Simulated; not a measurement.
Space group Pm-3m (No. 221). a = 2.812 Å, b = 2.812 Å, c = 2.812 Å, α = 90.00°, β = 90.00°, γ = 90.00°
| atom | site | symmetry | x | y | z |
| --- | --- | --- | --- | --- | --- |
| Be | 1a | m-3m | 0.0000 | 0.0000 | 0.0000 |
| Pd | 1b | m-3m | 0.5000 | 0.5000 | 0.5000 |

Equation of state of this BePd structure (not necessarily the ground state), with shape and atoms relaxed at each volume where symmetry leaves them free. It has no gap at any of these volumes. Computed with DFT r2SCAN, scalar-relativistic, plane waves, PAW.

Settings: cutoff 500 eV, Γ-centred mesh 14×14×14 on the computed 2-atom cell, Gaussian smearing of 0.10 eV; no spin polarisation.

```tsv
V (Å³/atom)	E − E(largest V) (meV/atom)	P (GPa)
10.451	5.43	13.28
10.785	-14.48	6.10
11.118	-20.66	0.03
11.452	-15.24	-5.09
11.785	0.00	-9.42
```

Question: Fit a third-order Birch–Murnaghan equation to E(V).

Answer: V0 = 11.12 Å³/atom, B0 = 185 GPa, B0' = 4.6.

Cost: 5 runs of about 0.65 core-minutes in all, on Arm Neoverse V2 (shared hosts).